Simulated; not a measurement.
A relaxation computed with an electronic-structure code, from input to last step.

```yaml
crystal:
  lattice:
    - [3.8508757157, 0.0, 0.0]
    - [-1.9254378578, 3.3349561966, 0.0]
    - [0.0, 0.0, 4.7722705735]
  atoms:
    - { symbol: Cu, position: [0.0, 0.0, 0.0], spin: 0.19 }
    - { symbol: Cu, position: [0.0, 0.0, 0.5], spin: 0.19 }
    - { symbol: Mn, position: [0.3333333333, 0.6666666667, 0.25], spin: 3.93 }
    - { symbol: Mn, position: [0.6666666667, 0.3333333333, 0.75], spin: 3.93 }
basis:
  ecutwfc: 420
kpoints:
  mp_grid: { grid: [12, 12, 10] }
hamiltonian:
  xc: pbe
scf:
  occupations: { method: gaussian, width: 0.1 }
output:
  forces: true
  stress: true
  eigenvalues: true
  populations: true
magnetization:
  spin_polarized: true
relax:
  adjacent_minimum: "off"
  f_tol: 0.01
  max_steps: 60
  cell: { stress_tol: 0.1 }
```

```bash
dft run input.yaml --threads 1 --pin off --max-ram 2560MiB --backend cpu --events-out ev --progress --plain --runs-dir out
```

These are results of DFT PBE, scalar-relativistic, plane waves, PAW, not measurements.

Of 4 frames 3 are shown, positions in Å and forces in eV/Å; the SCF threshold varies from step to step. Steps run on the plane waves of an earlier cell, with a Pulay correction in the pressure. The basis is chosen afresh for the last frame, the zero of the energies, and at times for earlier ones too; energy and pressure step there, also at an unchanged geometry.

```xyz
4
Lattice="3.8509 0.0000 0.0000 -1.9254 3.3350 0.0000 0.0000 0.0000 4.7723" Properties=species:S:1:pos:R:3:forces:R:3 pbc="T T T" step=1 free_energy_over_end_meV_per_atom=0.14 pressure_GPa=0.51
Cu    0.0000    0.0000    0.0000    0.0000    0.0000    0.0000
Cu    0.0000    0.0000    2.3861    0.0000    0.0000    0.0000
Mn    0.0000    2.2233    1.1931    0.0000    0.0000    0.0000
Mn    1.9254    1.1117    3.5792    0.0000    0.0000    0.0000
4
Lattice="3.8543 0.0000 0.0000 -1.9272 3.3379 0.0000 0.0000 0.0000 4.7784" Properties=species:S:1:pos:R:3:forces:R:3 pbc="T T T" step=2 free_energy_over_end_meV_per_atom=0.05 pressure_GPa=0.22
Cu    0.0000    0.0000    0.0000    0.0000    0.0000    0.0000
Cu    0.0000    0.0000    2.3892    0.0000    0.0000    0.0000
Mn    0.0000    2.2253    1.1946    0.0000    0.0000    0.0000
Mn    1.9272    1.1126    3.5838    0.0000    0.0000    0.0000
4
Lattice="3.8558 0.0000 0.0000 -1.9279 3.3393 0.0000 0.0000 0.0000 4.7856" Properties=species:S:1:pos:R:3:forces:R:3 pbc="T T T" step=4 free_energy_over_end_meV_per_atom=0.00 pressure_GPa=-0.01
Cu    0.0000    0.0000    0.0000    0.0000    0.0000    0.0000
Cu    0.0000    0.0000    2.3928    0.0000    0.0000    0.0000
Mn    0.0000    2.2262    1.1964    0.0000    0.0000    0.0000
Mn    1.9279    1.1131    3.5892    0.0000    0.0000    0.0000
```

The run took 110 s on 1 thread of AMD EPYC 7R43 64-Core Processor (Zen 3) (shared host), peak memory 0.77 GiB.

Only parallel moments were tried here.